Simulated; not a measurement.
SiRu, before and after

A trial structure of SiRu was built thus: random cell by space group and Wyckoff sites (P6/mmm, No. 191). The dimensions are guesses.

start.cif

```cif
data_structure
_symmetry_space_group_name_H-M 'P6/mmm'
_symmetry_Int_Tables_number 191
_cell_length_a 3.1196
_cell_length_b 3.1196
_cell_length_c 3.7125
_cell_angle_alpha 90.000
_cell_angle_beta 90.000
_cell_angle_gamma 120.000
_cell_volume 31.29
loop_
_atom_site_label
_atom_site_type_symbol
_atom_site_symmetry_multiplicity
_atom_site_Wyckoff_symbol
_atom_site_fract_x
_atom_site_fract_y
_atom_site_fract_z
_atom_site_occupancy
Si1 Si 1 a 0.00000 0.00000 0.00000 1
Ru1 Ru 1 b 0.00000 0.00000 0.50000 1
```

These are results of an electronic-structure code, DFT PBE, scalar-relativistic, plane waves, PAW, not measurements. Cutoff 420 eV, Gaussian smearing, Γ-centred meshes. Cell and atoms relax first on a coarse mesh and then on a finer one. In between, the cell is made exact in the group found at 0.06 Å. In metals the finer mesh still leaves noise of several meV/atom or more. The steps can't lower the symmetry of their start. No spin polarisation in the relaxation; trial moments died out in a coarse test.

end.cif

```cif
data_structure
_symmetry_space_group_name_H-M 'P6/mmm'
_symmetry_Int_Tables_number 191
_cell_length_a 2.6877
_cell_length_b 2.6877
_cell_length_c 4.8107
_cell_angle_alpha 90.000
_cell_angle_beta 90.000
_cell_angle_gamma 120.000
_cell_volume 30.10
loop_
_atom_site_label
_atom_site_type_symbol
_atom_site_symmetry_multiplicity
_atom_site_Wyckoff_symbol
_atom_site_fract_x
_atom_site_fract_y
_atom_site_fract_z
_atom_site_occupancy
Si1 Si 1 a 0.00000 0.00000 0.00000 1
Ru1 Ru 1 b 0.00000 0.00000 0.50000 1
```

The symmetry stays P6/mmm (No. 191). The volume per atom shrinks by 3.8 %, from 15.6 to 15.0 Å³. The shortest distance goes from 1.86 Å (Si–Ru) to 2.41 Å (Si–Ru). The ratio c/a of the conventional cell changes by a factor of 1.50. The energy falls by about 2.1 eV/atom (the start's value is from the coarse mesh).

```
Volume per atom                             : 15.05 Å³
Density                                     : 7.13 g/cm³
Energy over the elements                    : +0.58 eV/atom
Gap on the 24×24×12 mesh of the 2-atom cell : 0 eV (a metal)
```

Formation energies are uncorrected and refer to the elements' standard structures at the same level. A positive value: parting into the elements would lower its energy.

The last run used Gaussian smearing of 0.10 eV. A structure relaxed within its symmetry needn't be a true minimum. In all, the 3 runs took 69 s on 1 thread of Intel(R) Xeon(R) Platinum 8488C (Sapphire Rapids), with other jobs on the host. Another cell of SiRu relaxed alike, in P2_13 (a Materials Project cell), lies 1.21 eV/atom lower, so this cell isn't the stable form at this level.
